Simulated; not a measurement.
# Trial inputs on MoPt2

All trials start from this input:

```yaml
crystal:
  lattice:
    - [-1.374, 1.9575, 4.119]
    - [1.374, -1.9575, 4.119]
    - [1.374, 1.9575, -4.119]
  atoms:
    - { symbol: Mo, position: [0.0, 0.0, 0.0] }
    - { symbol: Pt, position: [0.353, 0.353, 0.0] }
    - { symbol: Pt, position: [0.647, 0.647, 0.0] }
basis:
  ecutwfc: 420
kpoints:
  mp_grid: { grid: [6, 6, 6] }
hamiltonian:
  xc: pbe
scf:
  occupations: { method: gaussian, width: 0.1 }
output:
  forces: true
  stress: true
  eigenvalues: true
```

Command:

```bash
dft run input.yaml --threads 1 --pin off --max-ram 1331MiB --backend cpu --events-out ev --progress --plain --runs-dir out
```

The run converges in 6 SCF iterations on 46 irreducible k-points: pressure 21.20 GPa, largest force 5.171 eV/Å, no gap.

Settings here are deliberately varied, not converged. Each trial's input is given as a difference from the reference's; energies are extrapolated to zero smearing where there is one, and pressure is positive in compression. Charged cells sit in a uniform background, and their pressures hang on that convention.

**Question.** Trial 1:

```diff
 basis:
-  ecutwfc: 420
+  ecutwfc: "34 Ry"
```

What happens?

**Answer.** The run converges in 6 SCF iterations on 46 irreducible k-points: energy 1.05 meV per atom below the reference, pressure 21.18 GPa, largest force 5.170 eV/Å, no gap.

**Question.** Trial 2:

```diff
 basis:
-  ecutwfc: 420
+  ecutwfc: 180
+  ecutrho_ratio: 10
 scf:
+  n_extra_bands: 12
```

What happens?

**Answer.** The run converges in 8 SCF iterations on 46 irreducible k-points: energy 16.29 eV per atom above the reference, pressure -14.65 GPa (unreliable at so low a cutoff), largest force 3.474 eV/Å (unreliable too), no gap. It warns that the cutoff lies under the recommended one, 420 eV for these potentials.

**Question.** Trial 3:

```diff
+total_charge: 0.5
 kpoints:
-  mp_grid: { grid: [6, 6, 6] }
+  mp_grid: { grid: [2, 2, 2] }
 hamiltonian:
-  xc: pbe
+  xc: pw92
+  dispersion: rvv10
 scf:
-  occupations: { method: gaussian, width: 0.1 }
+  occupations: { method: tetrahedron }
+  max_iter: 58
 output:
-  forces: true
-  stress: true
+  forces: false
+  stress: false
```

How does this run end?

**Answer.** The program refuses the input:

```text
Error: inconsistent input (hamiltonian.dispersion, hamiltonian.xc): `dispersion: rvv10` has no canonical (b, C) pairing for the chosen semilocal exchange/correlation — only rPW86-x + PBE96-c (the original rVV10) and r²SCAN are tabulated
```

Next try, with these keys changed back:

```diff
 hamiltonian:
-  dispersion: rvv10
```

The run converges in 8 SCF iterations on 5 irreducible k-points: no gap. It warns that the printed bands weren't solved further after the SCF.

**Question.** Trial 4:

```diff
+total_charge: -0.1
 hamiltonian:
-  xc: pbe
+  xc: pbesol
```

What does the program give?

**Answer.** The run converges in 6 SCF iterations on 46 irreducible k-points: pressure 10.72 GPa (with the neutralising background of the charged cell), largest force 4.943 eV/Å, no gap.

**Question.** Trial 5 (origin moved):

```diff
 crystal:
   atoms:
-    - { symbol: Mo, position: [0.0, 0.0, 0.0] }
-    - { symbol: Pt, position: [0.353, 0.353, 0.0] }
-    - { symbol: Pt, position: [0.647, 0.647, 0.0] }
+    - { symbol: Mo, position: [0.352, 0.976, 0.157] }
+    - { symbol: Pt, position: [0.705, 1.329, 0.157] }
+    - { symbol: Pt, position: [0.999, 1.623, 0.157] }
 kpoints:
-  mp_grid: { grid: [6, 6, 6] }
+  mp_grid: { grid: [2, 2, 2], shift: [0.68, 0.56, 0.92] }
```

What happens?

**Answer.** The run converges in 7 SCF iterations on 8 irreducible k-points: energy 225 meV per atom below the reference, pressure 18.97 GPa, largest force 4.893 eV/Å. It warns that the mesh lowers the symmetry.

**Question.** Trial 6:

```diff
 basis:
-  ecutwfc: 420
+  ecutwfc: 270
```

How does this run end?

**Answer.** The run converges in 6 SCF iterations on 46 irreducible k-points: energy 475 meV per atom above the reference, pressure 22.24 GPa, largest force 5.343 eV/Å, no gap. It warns that the cutoff lies under the recommended one, 420 eV for these potentials.

**Question.** Trial 7:

```diff
 basis:
-  ecutwfc: 420
+  ecutwfc: 360
 kpoints:
-  mp_grid: { grid: [6, 6, 6] }
+  mp_grid: { grid: [2, 2, 2] }
+  band_path: { path: [[0, 0, 0], [0.5, 0, 0], [0.5, 0.5, 0.5]], npoints: 4 }
 scf:
+  max_iter: 30
+  convergence: { dr2_threshold: "1e-4 eV" }
```

How does this run end?

**Answer.** The run converges in 6 SCF iterations on 5 irreducible k-points: energy 671 meV per atom above the reference, pressure 28.72 GPa, largest force 5.645 eV/Å, no gap. It warns that the cutoff lies under the recommended one, 420 eV for these potentials; that the SCF threshold is loose for the forces; that the SCF threshold is loose for the stress.

**Question.** Trial 8:

```diff
 basis:
-  ecutwfc: 420
+  ecutwfc: 600
+  precision: f64
 kpoints:
-  mp_grid: { grid: [6, 6, 6] }
+  mp_grid: { grid: [2, 2, 2] }
+  band_path: { path: [[0, 0, 0], [0.5, 0, 0], [0.5, 0.5, 0.5]], npoints: 4 }
 scf:
+  lower_state_search: "off"
+  max_iter: 30
+  convergence: { dr2_threshold: "1e-6 eV" }
```

How does this run end?

**Answer.** The run converges in 6 SCF iterations on 5 irreducible k-points: energy 666 meV per atom above the reference, pressure 28.65 GPa, largest force 5.645 eV/Å, no gap. It warns that the SCF threshold is loose for the forces; that the SCF threshold is loose for the stress.

**Question.** Trial 9:

```diff
 kpoints:
-  mp_grid: { grid: [6, 6, 6] }
+  mp_grid: { grid: [4, 4, 4] }
 scf:
-  occupations: { method: gaussian, width: 0.1 }
+  occupations: { method: methfessel_paxton }
```

How does this run end?

**Answer.** The run converges in 6 SCF iterations on 18 irreducible k-points: energy 59.4 meV per atom above the reference, pressure 22.17 GPa, largest force 5.307 eV/Å, no gap.

**Question.** Trial 10:

```diff
 kpoints:
-  mp_grid: { grid: [6, 6, 6] }
+  mp_grid: { grid: [2, 2, 2] }
 hamiltonian:
+  hubbard: { sites: [{ species: Pt, l: d, u: 6.0, j: 0.5 }] }
 scf:
-  occupations: { method: gaussian, width: 0.1 }
+  occupations: { method: cold }
+  eigensolver: { real_solve: false }
+  max_iter: 69
```

What happens?

**Answer.** The run converges in 9 SCF iterations on 5 irreducible k-points: pressure 38.44 GPa, largest force 4.817 eV/Å, no gap. It warns that the count of filled bands differs between k-points. Under a U the state reached may not be the lowest.

Run times: 11 of the runs behind this (inputs of 3 atoms) took 3.5 to 9.6 s of wall time each (median 5.3 s), on one thread (processor not recorded). Among them: PBE single point (8 runs), 3.7 to 8.1 s each; PBE+U single point, 7.3 s; PBEsol single point, 9.6 s. This isn't a like-for-like benchmark. The program was a development build.
